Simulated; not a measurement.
## BN with Al replacing B: Gradients around a point defect

Defect: Al replacing B, neutral cell, 36 atoms; a supercell of BN (space group P6_3/mmc) built from a structure deposited in the COD, with the ions relaxed around the defect (PBE).

```cif
data_AlB17N18
_symmetry_space_group_name_H-M 'P-6m2'
_symmetry_Int_Tables_number 187
_cell_length_a 7.4947
_cell_length_b 7.4947
_cell_length_c 6.6357
_cell_angle_alpha 90.000
_cell_angle_beta 90.000
_cell_angle_gamma 120.000
loop_
_atom_site_label
_atom_site_type_symbol
_atom_site_symmetry_multiplicity
_atom_site_Wyckoff_symbol
_atom_site_fract_x
_atom_site_fract_y
_atom_site_fract_z
Al Al 1 a 0.0000 0.0000 0.0000
B2 B 6 l 0.0009 0.3407 0.0000
B6 B 1 c 0.3333 0.6667 0.0000
B8 B 1 e 0.6667 0.3333 0.0000
B10 B 3 k 0.1116 0.8884 0.5000
B12 B 3 k 0.1113 0.5556 0.5000
B14 B 3 k 0.4446 0.2223 0.5000
N19 N 1 b 0.0000 0.0000 0.5000
N20 N 6 m 0.0000 0.3334 0.5000
N24 N 1 d 0.3333 0.6667 0.5000
N26 N 1 f 0.6667 0.3333 0.5000
N28 N 3 j 0.1272 0.8728 0.0000
N30 N 3 j 0.1120 0.5560 0.0000
N32 N 3 j 0.4449 0.2224 0.0000
```

One atom of each set is listed.

Method: Kohn–Sham DFT, PBE, plane waves and PAW, scalar-relativistic, 420 eV cutoff, Γ-centred 3×3×3 k-points, Fermi–Dirac smearing 0.01 eV.

Conventions: |V_zz| ≥ |V_yy| ≥ |V_xx|, η = (V_xx − V_yy)/V_zz, C_Q = eQV_zz/h.

Moments used: Q(27Al) = 146.6 mb; Q(14N) = 20.44 mb; Q(11B) = 40.59 mb.

The last gradient column comes from a run on the pure host: its own cell of 4 atoms at the same lattice, PBE, 15×15×5 k-points, ions relaxed with PBE. Small differences can come from the two k-meshes. Its pressure is 5 GPa.

(1) List the sites by distance from the defect with their parameters.

Results:

(1) The run is not spin-polarised.

```csv
site,atoms alike,distance (Å),V_zz (10²¹ V/m²),η,C_Q (MHz),V_zz (η) in the pure host
Al,1,0.00,13.37,0.00,47.4,B 2.83 (0.00)
N28,3,1.65,-4.42,0.04,-2.19,-0.26 (0.00)
B2,6,2.55,2.92,0.05,2.86,2.83 (0.00)
N32,3,2.89,-0.79,0.71,-0.389,-0.26 (0.00)
N19,1,3.32,0.12,0.00,0.058,-0.26 (0.00)
B10,3,3.62,2.83,0.06,2.78,2.83 (0.00)
N30,3,3.82,-1.84,0.00,-0.909,-0.26 (0.00)
N20,6,4.15,-0.29,0.11,-0.145,-0.26 (0.00)
B6,1,4.33,2.83,0.00,2.78,2.83 (0.00)
B8,1,4.33,2.80,0.00,2.74,2.83 (0.00)
B14,3,4.40,2.83,0.01,2.78,2.83 (0.00)
B12,3,5.06,2.83,0.01,2.78,2.83 (0.00)
N24,1,5.45,-0.30,0.00,-0.148,-0.26 (0.00)
```

The nearest sites are listed, then the nearest (where missing) and the farthest of each element: 13 of 14 sites, with |V_zz| up to 0.31 on the others.

Against the pure host, among the host's own atoms, the gradient tensor moves most on N28 at 1.65 Å, by 4.55 along its most changed direction (V_zz from -0.26 to -4.42, now along another axis); on N24, the farthest listed (5.45 Å), it moves by 0.04. On N28 and N30 the largest value lies along another axis than in the host, so the two V_zz can't be compared directly. On N19 the defect's part outweighs the host's, and V_zz turns sign along the same axis.

The impurity has 3 N at 1.65 Å.

The defect repeats with the cell of 36 atoms, so it feels its images. N19, B10, N30, N20, B6, B8 and B14 and others lie about as near to a second image as to the first, so V_zz and η there (zeros too) aren't those beside a lone defect. The relaxation keeps the site symmetry -6m2 of the start, so the impurity can't leave its site; a start off the site could end lower. The cell keeps the host's lattice, and with the defect in it the PBE pressure is 16 GPa.

Run times: of two timed runs behind this (inputs of 4 to 36 atoms), the shorter needed 3.3 s of wall time and the longer 76 s, on one thread of Arm Neoverse V2. Launch command: `dft run input.yaml --threads 1 --pin off --max-ram 3072MiB --backend cpu --events-out ev --progress --plain --runs-dir out`. The machines were shared with other jobs. The program was a development build.
